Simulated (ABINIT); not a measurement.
# Nb (Im-3m) in ABINIT: further runs, part 2 of 2

ABINIT 10.8.3 (patched build).

## 3. Equation of state, BP86+D2

Input file run.abi:

```
# Datasets: one volume each
ndtset 7
getwfk -1
scalecart1 3*0.9795861087
scalecart2 3*0.9864848297
scalecart3 3*0.9932883884
scalecart4 3*1.0000000000
scalecart5 3*1.0066227096
scalecart6 3*1.0131594038
scalecart7 3*1.0196128224

# Pseudopotentials
pp_dirpath "./"
pseudos "Nb.GGA_PBE-JTH.xml"

# Structure
acell 2.8820459413 2.8820459413 2.8820459413 Angstrom
rprim
    -0.5773502692     0.5773502692     0.5773502692
     0.5773502692    -0.5773502692     0.5773502692
     0.5773502692     0.5773502692    -0.5773502692
ntypat 1
znucl 41
natom 1
typat 1
xred
     0.0000000000     0.0000000000     0.0000000000

# Plane-wave basis
ecut 435.382180 eV
pawecutdg 32.0

# k points
kptopt 1
ngkpt 11 11 11
nshiftk 1
shiftk 0.0 0.0 0.0

# Exchange and correlation
ixc -106132
vdw_xc 5

# Bands and occupations
nband 11
occopt 3
tsmear 0.00183747

# SCF cycle
nstep 100
tolvrs 1.0e-9

# Output
iomode 3
prtwf 1
prtden 0
prteig 0
prtebands 0
enunit 1
```

Potentials or basis: JTH PAW PBE v2.0.

The run is started by

```console
$ abinit run.abi > log 2>&1
```

run.abo:

```text
.Version 10.8.3 of ABINIT
 DATASET    1 : space group Im -3 m (#229); Bravais cI (body-center cubic)
================================================================================
 Values of the parameters that define the memory need for DATASET  1.
     intxc =       0    ionmov =       0      iscf =      17    lmnmax =      18
     lnmax =       6     mgfft =      20  mpssoang =       3    mqgrid =    3001
     natom =       1  nloc_mem =       2    nspden =       1   nspinor =       1
    nsppol =       1      nsym =      48    n1xccc =       1    ntypat =       1
    occopt =       3   xclevel =       2
       mpw =         370          nfft =        8000          nkpt =          56
 PAW method is used; the additional fine FFT grid is defined by:
   mgfftf=        30    nfftf =     27000
================================================================================
================================================================================
[... 71 lines left out ...]
 DATASET    7 : space group Im -3 m (#229); Bravais cI (body-center cubic)
================================================================================
 Values of the parameters that define the memory need for DATASET  7.
     intxc =       0    ionmov =       0      iscf =      17    lmnmax =      18
     lnmax =       6     mgfft =      20  mpssoang =       3    mqgrid =    3001
     natom =       1  nloc_mem =       2    nspden =       1   nspinor =       1
    nsppol =       1      nsym =      48    n1xccc =       1    ntypat =       1
    occopt =       3   xclevel =       2
       mpw =         414          nfft =        8000          nkpt =          56
 PAW method is used; the additional fine FFT grid is defined by:
   mgfftf=        30    nfftf =     27000
================================================================================
================================================================================

--------------------------------------------------------------------------------
------------- Echo of variables that govern the present computation ------------
--------------------------------------------------------------------------------
 -outvars: echo values of preprocessed input variables --------
            acell      5.4462775113E+00  5.4462775113E+00  5.4462775113E+00 Bohr
              amu      9.29063800E+01
             ecut      1.60000000E+01 Hartree
           enunit           1
           getwfk          -1
                       outvar_i_n : Printing only first  50 k-points.
              ixc     -106132
           jdtset        1    2    3    4    5    6    7
                       outvar_i_n : Printing only first  50 k-points.
         kptrlatt       11    0    0      0   11    0      0    0   11
          kptrlen1     5.86860757E+01
          kptrlen2     5.90993716E+01
          kptrlen3     5.95069663E+01
          kptrlen4     5.99090526E+01
          kptrlen5     6.03058129E+01
          kptrlen6     6.06974200E+01
          kptrlen7     6.10840382E+01
            natom           1
            nband          11
           ndtset           7
            ngfft          20      20      20
          ngfftdg          30      30      30
             nkpt          56
            nstep         100
             nsym          48
           ntypat           1
                       prtocc : prtvol=0, do not print more k-points.
           occopt           3
        pawecutdg      3.20000000E+01 Hartree
         pawxcdev           0
           prtden           0
        prtebands           0
           prteig           0
            rprim1    -5.6556430356E-01  5.6556430356E-01  5.6556430356E-01
                       5.6556430356E-01 -5.6556430356E-01  5.6556430356E-01
                       5.6556430356E-01  5.6556430356E-01 -5.6556430356E-01
            rprim2    -5.6954728199E-01  5.6954728199E-01  5.6954728199E-01
                       5.6954728199E-01 -5.6954728199E-01  5.6954728199E-01
                       5.6954728199E-01  5.6954728199E-01 -5.6954728199E-01
            rprim3    -5.7347531844E-01  5.7347531844E-01  5.7347531844E-01
                       5.7347531844E-01 -5.7347531844E-01  5.7347531844E-01
                       5.7347531844E-01  5.7347531844E-01 -5.7347531844E-01
            rprim4    -5.7735026920E-01  5.7735026920E-01  5.7735026920E-01
                       5.7735026920E-01 -5.7735026920E-01  5.7735026920E-01
                       5.7735026920E-01  5.7735026920E-01 -5.7735026920E-01
            rprim5    -5.8117389237E-01  5.8117389237E-01  5.8117389237E-01
                       5.8117389237E-01 -5.8117389237E-01  5.8117389237E-01
                       5.8117389237E-01  5.8117389237E-01 -5.8117389237E-01
            rprim6    -5.8494785453E-01  5.8494785453E-01  5.8494785453E-01
                       5.8494785453E-01 -5.8494785453E-01  5.8494785453E-01
                       5.8494785453E-01  5.8494785453E-01 -5.8494785453E-01
            rprim7    -5.8867373749E-01  5.8867373749E-01  5.8867373749E-01
                       5.8867373749E-01 -5.8867373749E-01  5.8867373749E-01
                       5.8867373749E-01  5.8867373749E-01 -5.8867373749E-01
          spgroup         229
           tolvrs      1.00000000E-09
           tsmear      1.83747000E-03 Hartree
            typat      1
           useylm           1
           vdw_xc           5
                       outvars : Printing only first  50 k-points.
            znucl       41.00000

================================================================================

 chkinp: Checking input parameters for consistency, jdtset=   1.

 chkinp: Checking input parameters for consistency, jdtset=   2.
[... 36 lines left out ...]
 getcut: wavevector=  0.0000  0.0000  0.0000  ngfft=  30  30  30
         ecut(hartree)=     32.000   => boxcut(ratio)=   2.20820

 getcut : COMMENT -
  Note that boxcut > 2.2 ; recall that boxcut=Gcut(box)/Gcut(sphere) = 2
  is sufficient for exact treatment of convolution.
  Such a large boxcut is a waste : you could raise ecut
  e.g. ecut=   39.009241 Hartrees makes boxcut=2

--- Pseudopotential description ------------------------------------------------
- pspini: atom type   1  psp file is ./Nb.GGA_PBE-JTH.xml
 Pseudopotential format is: paw10
 basis_size (lnmax)=  6 (lmn_size= 18), orbitals=   0   0   1   1   2   2
 Spheres core radius: rc_sph= 2.22094190
 Shapefunction is BESSEL type: shapef(r,l)=aa(1,l)*jl(q(1,l)*r)+aa(2,l)*jl(q(2,l)*r)
 Radius for shape functions =  1.90969629
 Compensation charge density is not taken into account in XC energy/potential

   2.03574856E+02                                ecore*ucvol(ha*bohr**3)
--------------------------------------------------------------------------------

[... 1144 lines left out ...]
-Cartesian components of stress tensor (GPa)         [Pressure= -1.1003E+01 GPa]
- sigma(1 1)=  1.10033851E+01  sigma(3 2)=  0.00000000E+00
- sigma(2 2)=  1.10033851E+01  sigma(3 1)=  0.00000000E+00
- sigma(3 3)=  1.10033851E+01  sigma(2 1)=  0.00000000E+00

== END DATASET(S) ==============================================================
================================================================================

 -outvars: echo values of variables after computation  --------
            acell      5.4462775113E+00  5.4462775113E+00  5.4462775113E+00 Bohr
           etotal1    -5.7587262554E+01
           etotal2    -5.7587870659E+01
           etotal3    -5.7588157696E+01
           etotal4    -5.7588145124E+01
           etotal5    -5.7587856671E+01
           etotal6    -5.7587308240E+01
           etotal7    -5.7586528444E+01
            fcart1    -0.0000000000E+00 -0.0000000000E+00 -0.0000000000E+00
            fcart2    -0.0000000000E+00 -0.0000000000E+00 -0.0000000000E+00
            fcart3    -0.0000000000E+00 -0.0000000000E+00 -0.0000000000E+00
            fcart4    -0.0000000000E+00 -0.0000000000E+00 -0.0000000000E+00
            fcart5    -0.0000000000E+00 -0.0000000000E+00 -0.0000000000E+00
            fcart6    -0.0000000000E+00 -0.0000000000E+00 -0.0000000000E+00
            fcart7    -0.0000000000E+00 -0.0000000000E+00 -0.0000000000E+00
            rprim1    -5.6556430356E-01  5.6556430356E-01  5.6556430356E-01
                       5.6556430356E-01 -5.6556430356E-01  5.6556430356E-01
                       5.6556430356E-01  5.6556430356E-01 -5.6556430356E-01
[... 17 lines left out ...]
                       5.8867373749E-01  5.8867373749E-01 -5.8867373749E-01
           strten1    -2.9269595945E-04 -2.9269595945E-04 -2.9269595945E-04
                       0.0000000000E+00  0.0000000000E+00  0.0000000000E+00
           strten2    -1.6032252524E-04 -1.6032252524E-04 -1.6032252524E-04
                       0.0000000000E+00  0.0000000000E+00  0.0000000000E+00
           strten3    -3.6588583968E-05 -3.6588583968E-05 -3.6588583968E-05
                       0.0000000000E+00  0.0000000000E+00  0.0000000000E+00
           strten4     7.8603070266E-05  7.8603070266E-05  7.8603070266E-05
                       0.0000000000E+00  0.0000000000E+00  0.0000000000E+00
           strten5     1.8534346256E-04  1.8534346256E-04  1.8534346256E-04
                       0.0000000000E+00  0.0000000000E+00  0.0000000000E+00
           strten6     2.8388650681E-04  2.8388650681E-04  2.8388650681E-04
                       0.0000000000E+00  0.0000000000E+00  0.0000000000E+00
           strten7     3.7399745947E-04  3.7399745947E-04  3.7399745947E-04
                       0.0000000000E+00  0.0000000000E+00  0.0000000000E+00
 Calculation completed.
```

What came out:

| Quantity | Value |
| --- | --- |
| Equilibrium volume | 18.23 Å³/atom |
| Bulk modulus | 169 GPa |
| Pressure derivative of the bulk modulus | 2.8 |

Energy against volume, from the lowest point:
| volume (Å³/atom) | energy (meV/atom) |
| --- | --- |
| 17.322 | 24.36 |
| 17.691 | 7.81 |
| 18.060 | 0.00 |
| 18.428 | 0.34 |
| 18.797 | 8.19 |
| 19.165 | 23.11 |
| 19.534 | 44.33 |

Caveat: pressures at fixed basis lie under the slope of the energies; the PAW data sets were made with another functional, which shifts forces and pressure a little.

## 4. Equation of state, rPW86PBE

Edit run.abi of step 3 so:

```diff
@@ -16,7 +16,7 @@
 # Structure
-acell 2.8820459413 2.8820459413 2.8820459413 Angstrom
+acell 3*1.0
 rprim
-    -0.5773502692     0.5773502692     0.5773502692
-     0.5773502692    -0.5773502692     0.5773502692
-     0.5773502692     0.5773502692    -0.5773502692
+    -3.1444097851     3.1444097851     3.1444097851
+     3.1444097851    -3.1444097851     3.1444097851
+     3.1444097851     3.1444097851    -3.1444097851
 ntypat 1
@@ -39,4 +39,3 @@
 # Exchange and correlation
-ixc -106132
-vdw_xc 5
+ixc -144130
 
@@ -45,3 +44,3 @@
 occopt 3
-tsmear 0.00183747
+tsmear 0.05 eV
 
@@ -57,2 +56 @@
 prtebands 0
-enunit 1
```

Potentials or basis: JTH PAW PBE v2.0.

The run is started by

```console
$ abinit run.abi > log 2>&1
```

run.abo:

```text
.Version 10.8.3 of ABINIT
 DATASET    1 : space group Im -3 m (#229); Bravais cI (body-center cubic)
================================================================================
 Values of the parameters that define the memory need for DATASET  1.
     intxc =       0    ionmov =       0      iscf =      17    lmnmax =      18
     lnmax =       6     mgfft =      20  mpssoang =       3    mqgrid =    3001
     natom =       1  nloc_mem =       2    nspden =       1   nspinor =       1
    nsppol =       1      nsym =      48    n1xccc =       1    ntypat =       1
    occopt =       3   xclevel =       2
       mpw =         370          nfft =        8000          nkpt =          56
 PAW method is used; the additional fine FFT grid is defined by:
   mgfftf=        30    nfftf =     27000
================================================================================
================================================================================
[... 71 lines left out ...]
 DATASET    7 : space group Im -3 m (#229); Bravais cI (body-center cubic)
[... 1310 lines left out ...]
            fcart6    -0.0000000000E+00 -0.0000000000E+00 -0.0000000000E+00
            fcart7    -0.0000000000E+00 -0.0000000000E+00 -0.0000000000E+00
            rprim1    -3.0802201455E+00  3.0802201455E+00  3.0802201455E+00
                       3.0802201455E+00 -3.0802201455E+00  3.0802201455E+00
                       3.0802201455E+00  3.0802201455E+00 -3.0802201455E+00
[... 17 lines left out ...]
                       3.2060805358E+00  3.2060805358E+00 -3.2060805358E+00
           strten1    -5.6523293718E-04 -5.6523293718E-04 -5.6523293718E-04
                       0.0000000000E+00  0.0000000000E+00  0.0000000000E+00
           strten2    -4.1296155042E-04 -4.1296155042E-04 -4.1296155042E-04
                       0.0000000000E+00  0.0000000000E+00  0.0000000000E+00
           strten3    -2.7208180450E-04 -2.7208180450E-04 -2.7208180450E-04
                       0.0000000000E+00  0.0000000000E+00  0.0000000000E+00
           strten4    -1.4243797421E-04 -1.4243797421E-04 -1.4243797421E-04
                       0.0000000000E+00  0.0000000000E+00  0.0000000000E+00
           strten5    -2.3529566592E-05 -2.3529566592E-05 -2.3529566592E-05
                       0.0000000000E+00  0.0000000000E+00  0.0000000000E+00
           strten6     8.5389493192E-05  8.5389493192E-05  8.5389493192E-05
                       0.0000000000E+00  0.0000000000E+00  0.0000000000E+00
           strten7     1.8458189888E-04  1.8458189888E-04  1.8458189888E-04
                       0.0000000000E+00  0.0000000000E+00  0.0000000000E+00
 Calculation completed.
```

What came out:

```yaml
Equilibrium_volume: 18.95 Å³/atom
Bulk_modulus: 167 GPa
Pressure_derivative_of_the_bulk_modulus: 3.3
```

Energy against volume, from the lowest point:
```csv
volume (Å³/atom),energy (meV/atom)
17.322,81.99
17.691,47.34
18.060,22.68
18.428,7.11
18.797,0.00
19.165,0.72
19.534,8.44
```

Caveat: pressures at fixed basis lie under the slope of the energies; the PAW data sets were made with another functional, which shifts forces and pressure a little.

## 5. Band structure, rPW86PBE

Input file run.abi:

```
# Datasets: ground state, then fixed potential
ndtset 2

# Pseudopotentials
pp_dirpath "./"
pseudos "Nb.GGA_PBE-JTH.xml"

# Structure
acell 5.4462775076 5.4462775076 5.4462775076
rprim
    -0.5773502692     0.5773502692     0.5773502692
     0.5773502692    -0.5773502692     0.5773502692
     0.5773502692     0.5773502692    -0.5773502692
ntypat 1
znucl 41
natom 1
typat 1
xcart
     0.0000000000     0.0000000000     0.0000000000 Angstrom

# Plane-wave basis
ecut 16.0
pawecutdg 32.0

# Exchange and correlation
ixc -144130

# Bands and occupations
occopt 3
tsmear 0.00183747

# SCF cycle
nstep 100

# Output
iomode 3
prtwf 0
prteig 0
prtebands 0
enunit 1
prtden1 1

# Dataset 1
kptopt1 1
ngkpt1 11 11 11
nshiftk1 1
shiftk1 0.0 0.0 0.0
nband1 11
tolvrs1 1.0e-9

# Dataset 2: bands along G-H-N-G-P-H
iscf2 -2
getden2 1
nband2 17
nbdbuf2 4
tolwfr2 1.0e-11
kptopt2 -5
ndivsm2 5
prteig2 1
kptbounds2
     0.0000000000     0.0000000000     0.0000000000
     0.5000000000    -0.5000000000     0.5000000000
     0.0000000000     0.0000000000     0.5000000000
     0.0000000000     0.0000000000     0.0000000000
     0.2500000000     0.2500000000     0.2500000000
     0.5000000000    -0.5000000000     0.5000000000
```

The run is started by

```console
$ abinit run.abi > log 2>&1
```

The run converged. Its results:

| Item | Value |
| --- | --- |
| Free energy | -1567.1256 eV |
| Pressure | 4.2 GPa |
| Band gap on the k mesh | none (metal or under the smearing width) |
| Valence electrons inside the program's atomic spheres | Nb 10.14 (radii [1.1753] Å) |

Levels at the corners of the path, in eV from the Fermi level:
```
point  band 4  band 5  band 6  band 7  band 8  band 9
    Γ  -29.81   -5.83    0.41    0.41    0.41    3.22
    H  -30.66   -3.57   -3.57    5.45    5.45    5.45
    N  -29.82   -3.59   -1.55    2.21    3.25    3.91
    Γ  -29.81   -5.83    0.41    0.41    0.41    3.22
    P  -30.44   -1.05   -1.05   -1.05    4.04    4.04
    H  -30.66   -3.57   -3.57    5.45    5.45    5.45
```

Caveat: the PAW data sets were made with another functional, which shifts forces and pressure a little.

## 6. The reference run

An earlier run on the cell as given: functional PBE; potentials or basis JTH PAW PBE v2.0; cutoff 435 eV; k mesh 11 × 11 × 11; occupations fermi-dirac, width 0.05 eV; no spin polarisation.

* Pressure: -2.5 GPa
* Band gap on the k mesh: none (metal or under the smearing width)
* Valence electrons inside the program's atomic spheres: Nb 10.13 (radii [1.1753] Å)

## 7. Overview

```tsv
task	level	potentials or basis	cutoff (eV)	fine-grid cutoff	gap on the mesh (eV)	pressure (GPa)	V0 of scaled cells (Å³/atom)	B0 (GPa)
band structure	PBEsol	PseudoDojo NC SR PBEsol v0.4.1 standard	1116	-	none	-7.7	-	-
equation of state	BP86+D2	JTH PAW PBE v2.0	435	870.764 eV	-	-	18.23	169
equation of state	rPW86PBE	JTH PAW PBE v2.0	435	870.764 eV	-	-	18.95	167
band structure	rPW86PBE	JTH PAW PBE v2.0	435	870.764 eV	none	4.2	-	-
single point	PBE	JTH PAW PBE v2.0	435	870.764 eV	none	-2.5	-	-
```

Alike in all rows: no spin polarisation; cell as given; k mesh 11 × 11 × 11; smearing fermi-dirac 0.05 eV.

Caveats: the PAW data sets were made with another functional, which shifts forces and pressure a little (some runs); pressures at fixed basis lie under the slope of the energies (some runs).

Total energies depend on the potentials used, so only differences within one code and one set of settings carry meaning.

## 8. How close it comes

Step 3. Against the measured bulk modulus of Nb, 169 GPa (quoted in “Pressure effects on the electronic structure and superconductivity of (TaNb)0.67(HfZrTi)0.33 high entropy alloy”, 2019, arxiv:1910.08312), the calculated 169 GPa is off by -0.1 %. The fit is for a static lattice scaled at fixed shape and fixed fractional positions.

Step 4. Against the measured bulk modulus of Nb, 169 GPa (quoted in “Pressure effects on the electronic structure and superconductivity of (TaNb)0.67(HfZrTi)0.33 high entropy alloy”, 2019, arxiv:1910.08312), the calculated 167 GPa is off by -1.0 %. The fit is for a static lattice scaled at fixed shape and fixed fractional positions.
